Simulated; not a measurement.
## SrHfN₂: pressure as volume per atom varies

Density functional stress and forces at fixed atoms, pressure and stress positive in compression, spin-unpolarised plane waves. The results are calculated, by an electronic-structure code.

Cell of the first row (space group R-3m, No. 166):
```
SrHfN2
1.0
      1.6539     0.9549     5.8447
     -1.6539     0.9549     5.8447
      0.0000    -1.9098     5.8447
Sr Hf N
1 1 2
Direct
  1.00000 0.00000 0.00000
  0.50000 0.50000 0.50000
  0.23323 0.23323 0.23323
  0.76677 0.76677 0.76677
```

Settings of every row: periodic directions 3; functional HSE06; spin orbit no; potentials PAW; wave cutoff 420 eV; k mesh 6x6x6; smearing width 0 eV.

Limits: stress loosely converged; no spin-orbit coupling, which can matter with elements this heavy; the cell comes from a prototype or a list of computed structures and needn't be the stable phase.

```csv
row,volume per atom (Å³),pressure (GPa)
1,13.846,4.9
2,14.269,-0.4
3,15.143,?
4,15.656,-13.1
5,16.051,-15.7
```

Question: what pressure should row 3 give?

Worked fit of pressure. Take u = (V_r/V)^(2/3) − 1 with V_r = 14.963 Å³ an atom, which is twice the finite (Eulerian) strain; such expansions in the strain, on which the Birch-Murnaghan equation of state is built, carry the rest volume and the bulk modulus. The shown rows have u = 0.05308, 0.03217, -0.02973, -0.04572. Least squares give pressure = −7.55 + 204.2 × u + 569 × u² GPa; a straight line predicts inner rows, each left out in turn, worse (root mean square 0.7 against 0.034 GPa). All shown rows lie on it to the printed digit. The pressure vanishes at u = 0.0338, or V = 14.24 Å³ an atom, and there the bulk modulus with atoms relaxed is B = −V dP/dV = (2/3)(1 + u) dP/du = 167 GPa. The withheld row has u = -0.00794, so the fit gives −7.55 + 204.2 × (-0.00794) + 569 × (-0.00794)² = -9.1 GPa.

The calculation gave -9.1 GPa. The fit meets it to the printed digit.

Timing: 5 timed runs behind this (HSE06 single point; inputs of 4 atoms) took 86 s to 6.2 min of wall time each (median 2.3 min), on 2 to 4 threads of Arm Neoverse V1 or Arm Neoverse V2 (where recorded). Launch command of the longest: `dft run input.yaml --threads 2 --pin off --max-ram 2211MiB --backend cpu --events-out ev --progress --plain --runs-dir out`. Some hosts were shared, so the times are rough. The program was a development build.
